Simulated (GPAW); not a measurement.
# Ag (Fm-3m) in GPAW: notebook, part 2 of 2

GPAW 26.7.0. Earlier steps stand in the parts before.

**4. Relaxation of cell and atoms, RPBE, target pressure 2 GPa, at which the enthalpy is minimised**

File run.py:

```python
from ase.filters import FrechetCellFilter
from ase.io import read, write
from ase.optimize import LBFGS
from ase.units import GPa
from gpaw import GPAW, PW

atoms = read('POSCAR')

calc = GPAW(mode=PW(600),
            xc='RPBE',
            kpts={'size': (11, 11, 11), 'gamma': True},
            occupations={'name': 'fermi-dirac', 'width': 0.05},
            nbands=18,
            convergence={'density': 1e-05, 'forces': 0.0001},
            maxiter=150,
            txt='gpaw.txt')
atoms.calc = calc
opt = LBFGS(FrechetCellFilter(atoms, scalar_pressure=2 * GPa), trajectory='relax.traj', logfile='-')
done = opt.run(fmax=0.02, steps=60)
calc.write('gs.gpw')
write('result.traj', atoms)
print('Converged:', done)
print('Cell:', atoms.cell.cellpar().round(4))
print('Volume:', round(atoms.get_volume(), 4))
print(atoms.get_scaled_positions().round(5))
```

File POSCAR:

```
Ag
1.0
    0.0000000000      2.0427500000      2.0427500000
    2.0427500000      0.0000000000      2.0427500000
    2.0427500000      2.0427500000      0.0000000000
Ag
1
Direct
    0.0000000000      0.0000000000      0.0000000000
```

Potentials or basis: the program's PAW data sets (release 1.2.1) made for this functional, pw.

The run is started by

```sh
$ OMP_NUM_THREADS=1 python run.py
```

Hardware: 1 thread of Arm Neoverse V2, shared host.

It converged, with:

| Item | Value |
| --- | --- |
| Free energy | -2.3544 eV |
| Relaxed volume | 18.16 Å³/atom |
| Relaxed cell | a = 2.951 Å, b = 2.951 Å, c = 2.951 Å, α = 60.00°, β = 60.00°, γ = 60.00° |
| Space group after relaxing (to 0.05 Å) | Fm-3m (No. 225) |
| Energy change on relaxing (the enthalpy is what falls) | -34.2 meV/atom |
| Ionic steps | 4 |
| Pressure after relaxing | 2.0 GPa |
| Band gap on the k mesh | none (metal or under the smearing width) |

The path:
```csv
step,energy change (eV),largest force (eV/Å),pressure (GPa),volume (Å³)
1,0.0000,0.0000,8.44,17.05
2,-0.0211,0.0000,5.17,17.56
3,-0.0333,0.0000,2.35,18.09
4,-0.0342,0.0000,2.02,18.16
```

Final structure:
```cif
data_structure
_symmetry_space_group_name_H-M 'P 1'
_symmetry_Int_Tables_number 1
_cell_length_a 2.9506
_cell_length_b 2.9506
_cell_length_c 2.9506
_cell_angle_alpha 60.000
_cell_angle_beta 60.000
_cell_angle_gamma 60.000
_cell_volume 18.16
loop_
_atom_site_label
_atom_site_type_symbol
_atom_site_fract_x
_atom_site_fract_y
_atom_site_fract_z
_atom_site_occupancy
Ag1 Ag 0.00000 0.00000 0.00000 1
```

Levels at points of the mesh, in eV from the Fermi level:
| k point | band 6 | band 7 | band 8 | band 9 | band 10 | band 11 | band 12 | band 13 |
| --- | --- | --- | --- | --- | --- | --- | --- | --- |
| (0.00, 0.00, 0.00) | -4.87 | -4.87 | -3.95 | -3.95 | 15.76 | 19.07 | 19.07 | 19.07 |

Caveat: the real-space grid changes only in steps as the cell moves. Zero-point motion and thermal expansion aren't in these numbers.

**5. Relaxation of cell and atoms, revPBE**

File run.py:

```python
from ase import Atoms
from ase.filters import FrechetCellFilter
from ase.io import write
from ase.optimize import FIRE
from gpaw import GPAW, PW

atoms = Atoms(['Ag'],
              cell=[[0.0, 2.04275, 2.04275],
                    [2.04275, 0.0, 2.04275],
                    [2.04275, 2.04275, 0.0]],
              scaled_positions=[[0.0, 0.0, 0.0]],
              pbc=True)

calc = GPAW(mode=PW(600),
            xc='revPBE',
            kpts={'size': (11, 11, 11), 'gamma': True},
            occupations={'name': 'fermi-dirac', 'width': 0.05},
            nbands=18,
            convergence={'density': 1e-05, 'forces': 0.0001},
            maxiter=150,
            txt='gpaw.txt')
atoms.calc = calc
opt = FIRE(FrechetCellFilter(atoms), trajectory='relax.traj', logfile='-')
done = opt.run(fmax=0.01, steps=100)
calc.write('gs.gpw')
write('result.traj', atoms)
print('Converged:', done)
print('Cell:', atoms.cell.cellpar().round(4))
print('Volume:', round(atoms.get_volume(), 4))
print(atoms.get_scaled_positions().round(5))
```

The run is started by

```sh
$ OMP_NUM_THREADS=1 python run.py
```

Hardware: 1 thread of Arm Neoverse V2, shared host.

It converged, with:

| Item | Value |
| --- | --- |
| Free energy | -2.4494 eV |
| Relaxed volume | 18.37 Å³/atom |
| Relaxed cell | a = 2.962 Å, b = 2.962 Å, c = 2.962 Å, α = 60.00°, β = 60.00°, γ = 60.00° |
| Space group after relaxing (to 0.05 Å) | Fm-3m (No. 225) |
| Energy gained by relaxing | 27.3 meV/atom |
| Ionic steps | 16 |
| Pressure after relaxing | 0.1 GPa |
| Band gap on the k mesh | none (metal or under the smearing width) |

The path:
```csv
step,energy change (eV),largest force (eV/Å),pressure (GPa),volume (Å³)
1,0.0000,0.0000,7.30,17.05
2,-0.0147,0.0000,4.70,17.45
3,-0.0265,0.0000,1.10,18.14
4,-0.0238,0.0000,-2.00,18.92
5,-0.0242,0.0000,-1.88,18.89
6,-0.0249,0.0000,-1.66,18.83
7,-0.0258,0.0000,-1.33,18.73
8,-0.0266,0.0000,-0.91,18.62
9,-0.0271,0.0000,-0.41,18.49
10,-0.0273,0.0000,0.13,18.36
11,-0.0273,0.0000,0.13,18.36
12,-0.0273,0.0000,0.12,18.36
13,-0.0273,0.0000,0.12,18.36
14,-0.0273,0.0000,0.11,18.37
15,-0.0273,0.0000,0.10,18.37
16,-0.0273,0.0000,0.09,18.37
```

Final structure:
```
Ag
1.0
     0.00000    2.09425    2.09425
     2.09425    0.00000    2.09425
     2.09425    2.09425    0.00000
Ag
1
Direct
  0.00000 0.00000 0.00000
```

Levels at points of the mesh, in eV from the Fermi level:
```csv
k point,band 7,band 8,band 9,band 10,band 11,band 12
"(0.00, 0.00, 0.00)",-4.82,-3.92,-3.92,15.73,18.96,18.96
```

Caveat: the real-space grid changes only in steps as the cell moves. revPBE gives volumes clearly too large for solids.

**6. The runs side by side**

| level | potentials or basis | cell | optimizer | fmax | max steps | target pressure | gap on the mesh (eV) | pressure (GPa) | relaxed volume (Å³/atom) |
| --- | --- | --- | --- | --- | --- | --- | --- | --- | --- |
| LDA | the program's PAW data sets (release 1.2.1) made for this functional, pw | relaxed | LBFGS | 0.02 eV/Å | 60 | - | none | 0.0 | 15.98 |
| PBEsol | PAW data sets generated in the run's folder for this functional, pw | relaxed | FIRE | 0.02 eV/Å | 100 | - | none | -0.2 | 16.64 |
| RPBE | the program's PAW data sets (release 1.2.1) made for this functional, pw | relaxed to 2 GPa | LBFGS | 0.02 eV/Å | 60 | 2 GPa | none | 2.0 | - |
| revPBE | the program's PAW data sets (release 1.2.1) made for this functional, pw | relaxed | FIRE | 0.01 eV/Å | 100 | - | none | 0.1 | 18.37 |

Alike in all rows: task relaxation of cell and atoms; no spin polarisation; k mesh 11 × 11 × 11; cutoff (eV) 600; smearing fermi-dirac 0.05 eV.

Caveats: the real-space grid changes only in steps as the cell moves.

Total energies depend on the potentials used, so only differences within one code and one set of settings carry meaning.
